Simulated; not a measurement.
**Re2C: further runs on the relaxed cell**

One table from this session's results is given with a row withheld; the runs are named, their logs left out.

Program: an electronic-structure code. Level of theory: DFT PBE, scalar-relativistic, plane waves, PAW. These are calculated values, not measurements.

1 further run of the same task is left out (set aside as unsound or not needed).

### The starting structure

The structure is hexagonal, space group P6_3/mmc (No. 194). The conventional cell has a = 2.859 Å, b = 2.859 Å, c = 9.893 Å, α = 90.00°, β = 90.00°, γ = 120.00°. Re (site symmetry 3m) has 3 C at 2.16 Å as nearest neighbours. C (site symmetry -6m2) is surrounded by 6 Re at 2.16 Å.

Structure file:

```cif
data_structure
_symmetry_space_group_name_H-M 'P6_3/mmc'
_symmetry_Int_Tables_number 194
_cell_length_a 2.8587
_cell_length_b 2.8587
_cell_length_c 9.8935
_cell_angle_alpha 90.000
_cell_angle_beta 90.000
_cell_angle_gamma 120.000
_cell_volume 70.02
loop_
_atom_site_label
_atom_site_type_symbol
_atom_site_symmetry_multiplicity
_atom_site_Wyckoff_symbol
_atom_site_fract_x
_atom_site_fract_y
_atom_site_fract_z
_atom_site_occupancy
Re1 Re 4 f 0.33333 0.66667 0.60846 1
C1 C 2 c 0.33333 0.66667 0.25000 1
```

It goes back to an entry of the Materials Project.

It is the result of an earlier relaxation at this level (volume 11.67 Å³/atom; gap on the mesh: none (metal)).

Set-up of the first run:

File input.yaml:

```yaml
crystal:
  lattice:
    - [2.8587326689, 0.0, 0.0]
    - [-1.4293663344, 2.4757351139, 0.0]
    - [0.0, 0.0, 9.8934505647]
  atoms:
    - { symbol: Re, position: [0.3333333333, 0.6666666667, 0.608461692] }
    - { symbol: Re, position: [0.6666666667, 0.3333333333, 0.108461692] }
    - { symbol: Re, position: [0.6666666667, 0.3333333333, 0.391538308] }
    - { symbol: Re, position: [0.3333333333, 0.6666666667, 0.891538308] }
    - { symbol: C, position: [0.3333333333, 0.6666666667, 0.25] }
    - { symbol: C, position: [0.6666666667, 0.3333333333, 0.75] }
basis:
  ecutwfc: 420
kpoints:
  mp_grid: { grid: [15, 15, 4] }
hamiltonian:
  xc: pbesol
scf:
  occupations: { method: gaussian, width: 0.1 }
output:
  forces: true
  stress: true
  eigenvalues: true
relax:
  adjacent_minimum: "off"
  f_tol: 0.005
  max_steps: 50
  cell: { stress_tol: 0.05 }
```

Started as:

```bash
$ dft run input.yaml --threads 2 --pin off --max-ram 5120MiB --backend cpu --events-out ev --progress --plain --runs-dir out
```

Among the steps run: Relaxing with PBEsol; Relaxing with PBE+D3(BJ); The cell under LDA; Relaxing with r2SCAN.

One table of the session follows, with a row left open; its other results are not shown here.

It belongs to the step «Relaxed cells side by side». 

| functional | a (Å) | b (Å) | c (Å) | volume (Å³/atom) |
| --- | --- | --- | --- | --- |
| PBE | 2.859 | 2.859 | 9.893 | 11.67 |
| PBEsol | 2.835 | 2.835 | 9.823 | 11.39 |
| PBE+D3(BJ) | 2.840 | 2.840 | 9.845 | 11.46 |
| LDA | 2.821 | 2.821 | 9.775 | 11.23 |
| r2SCAN | ? | ? | ? | ? |

Q: Estimate the row for r2SCAN from the others.

**Answer.** a (Å): 2.847; b (Å): 2.847; c (Å): 9.844; volume (Å³/atom): 11.51. In the column «a (Å)» it lies between PBE+D3(BJ) (2.840) and PBE (2.859).

Wall times with 6 atoms in the input, where recorded: PBE cell relaxation, 27 s; PBE+D3(BJ) cell relaxation, 31 s; PBEsol cell relaxation, 31 s; LDA cell relaxation, 41 s; r2SCAN cell relaxation, 63 s. They ran on 2 threads of Arm Neoverse V2. Each time covers all that its run computed. The hosts were shared, so the times are rough. The program was a development build.
